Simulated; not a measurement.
**Carriers in KNbO3 (Pm-3m)**

```
K Nb O
1.0
     3.99650    0.00000    0.00000
     0.00000    3.99650    0.00000
     0.00000    0.00000    3.99650
K Nb O
1 1 3
Direct
  0.00000 0.00000 0.00000
  0.50000 0.50000 0.50000
  0.00000 0.50000 0.50000
  0.50000 0.00000 0.50000
  0.50000 0.50000 0.00000
```

Computed, not measured; unless marked otherwise by r²SCAN, all-electron LAPW, scalar-relativistic. k mesh 6×6×6, fixed occupations, basis error target 1 meV/atom. The cell was relaxed by PAW under this functional. The structure is one entry of a database and needn't be the stable phase.

Extrema are searched on a 8×8×8 mesh and refined by Newton steps; masses come from band slopes 0.005 Å⁻¹ away, 1/m* = (1/ħ²) d²E/dk², negative for holes (the finite step makes the lightest masses up to about 3 % heavy). k is in units of the reciprocal vectors.

(1) Where are the band edges, and is the gap direct?

(2) Several bands lie at or near the electron edge, or its surface isn't an ellipsoid. What are the masses by direction?

(3) Several bands lie at or near the hole edge, or its surface isn't an ellipsoid. What are the masses by direction?

(4) Along the Cartesian direction 010 the conduction slope is 0.004373 eV·Å one step out. What is it four steps out, and what does that say?

(5) What electronic dielectric constant and refractive index follow from the same bands (independent particles)?

(6) What gap does PAW give in the same cell?

Answers

(1) The valence maximum lies at R (-0.500, -0.500, -0.500) and the conduction minimum at Gamma (0.000, 0.000, 0.000), so the generalised Kohn-Sham gap of 1.938 eV is indirect; the least direct gap on the mesh is 2.626 eV.

(2) 

| direction | branch from the edge | its level at the point (eV from the edge) | m*/mₑ |
| --- | --- | --- | --- |
| 100 | 1 | 0.000 | 8.71 |
| 100 | 2 | 0.000 | 0.28 |
| 100 | 3 | 0.000 | 0.28 |
| 110 | 1 | 0.000 | 0.62 |
| 110 | 2 | 0.000 | 0.481 |
| 110 | 3 | 0.000 | 0.28 |
| 111 | 1 | 0.000 | 0.474 |
| 111 | 2 | 0.000 | 0.388 |
| 111 | 3 | 0.000 | 0.388 |
| 11-2 | 1 | 0.000 | 0.807 |
| 11-2 | 2 | 0.000 | 0.339 |
| 11-2 | 3 | 0.000 | 0.325 |

(3) 

| direction | branch from the edge | its level at the point (eV from the edge) | m*/mₑ |
| --- | --- | --- | --- |
| 100 | 1 | 0.000 | -24.8 |
| 100 | 2 | 0.000 | -0.999 |
| 100 | 3 | 0.000 | -0.999 |
| 010 | 1 | 0.000 | -24.8 |
| 010 | 2 | 0.000 | -0.999 |
| 010 | 3 | 0.000 | -0.999 |
| 001 | 1 | 0.000 | -24.8 |
| 001 | 2 | 0.000 | -0.999 |
| 001 | 3 | 0.000 | -0.999 |
| 110 | 1 | 0.000 | -2.97 |
| 110 | 2 | 0.000 | -1.42 |
| 110 | 3 | 0.000 | -0.999 |
| 111 | 1 | 0.000 | -2.29 |
| 111 | 2 | 0.000 | -1.24 |
| 111 | 3 | 0.000 | -1.24 |
| 11-2 | 1 | 0.000 | -3.35 |
| 11-2 | 2 | 0.000 | -1.19 |
| 11-2 | 3 | 0.000 | -1.11 |

(4) 0.01748 eV·Å, 3.996 times the first; a parabola would give 4, so the band is nearly parabolic here.

(5) ε∞ = (5.71, 5.71, 5.71), so n ≈ √ε∞ = 2.39 (mean over directions) well under the gap and the normal reflectivity is ((n − 1)/(n + 1))² = 0.168. Local fields, left out here, lower ε∞ by several per cent.

(6) 1.946 eV, 8 meV from the LAPW value.

Caveats: no spin-orbit coupling on heavy atoms; semilocal gaps are low, and what follows the gap (onsets, screening, light masses) shifts with it; without spin-orbit coupling, bands that meet at the valence top are not the light and heavy holes of experiment; cubic perovskites of this kind tilt or polarise below some temperature, which these cells can't show; the frozen-core PAW files of the compared runs were fitted under PBE, their cores solved anew for this functional.

Time and hardware: 3 timed runs behind this (inputs of 5 atoms) took 3.5 to 66 s of wall time each, on 2 threads of Intel Xeon Platinum 8488C (Sapphire Rapids). Among them: r2SCAN band structure, 66 s. Launch command: `dft run input.yaml --threads 2 --pin off --max-ram 6144MiB --backend cpu --events-out ev --progress --plain --runs-dir out`. The hosts were shared, so the times are rough. The program was a development build.
